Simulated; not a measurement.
CdTe under changes of volume

One of the cells (32.922 Å³/atom); the others are scaled copies at fixed shape and fractional positions:

```
Te Cd
1.0
     0.00000    3.20500    3.20500
     3.20500    0.00000    3.20500
     3.20500    3.20500    0.00000
Te Cd
1 1
Cartesian
  4.8075 4.8075 4.8075
  0.0000 0.0000 0.0000
```

```yaml
Program: an electronic-structure code
Functional: r2SCAN
Potentials_or_basis: all-electron LAPW, scalar-relativistic
Cutoff: 260 eV (chosen from the basis error)
Basis_error_allowed: 0.001 eV/atom
k_mesh: 7 × 7 × 7
Occupations: fermi-dirac, width 0.05 eV
Spin: no spin polarisation
```

```csv
volume (Å³/atom),energy over the lowest point (meV/atom),pressure (GPa),gap on the mesh (eV)
30.947,83.96,7.1,1.60
31.605,?,?,?
32.263,37.15,4.4,1.46
32.922,21.54,3.2,1.39
33.580,10.45,2.2,1.33
34.239,3.40,1.3,1.27
34.897,0.00,0.4,1.20
```

What does the run at 31.605 Å³/atom give?

Energy over the lowest point 57.75 meV/atom; pressure 5.7 GPa; gap on the mesh 1.53 eV.

Worked out: A Birch-Murnaghan fit of order 3 (a polynomial in V^(-2/3)) to the other rows has its minimum at 35.25 Å³/atom, just outside them, with B0 = V·E''(V) = 40 GPa and B' = 4.7. It gives 57.76 meV/atom at 31.605 Å³/atom, against the run's 57.75, and -dE/dV = 5.7 GPa, against 5.7. A straight line through the other rows of the gap, of slope -3.3 eV per unit of ln V (its deformation potential), gives 1.53 eV, against the run's 1.53.

Energies are extrapolated to zero smearing.

Caveats: spin-orbit coupling is left out, which moves the levels of the heavy elements.

Timing: 7 timed runs behind this (r2SCAN single point; inputs of 2 atoms) took 16 to 18 s of wall time each (median 17 s), on one thread of Arm Neoverse V2. Launch command: `dft run input.yaml --threads 1 --pin off --max-ram 3072MiB --backend cpu --events-out ev --progress --plain --runs-dir out`. The hosts were shared with other jobs. The program was a development build.
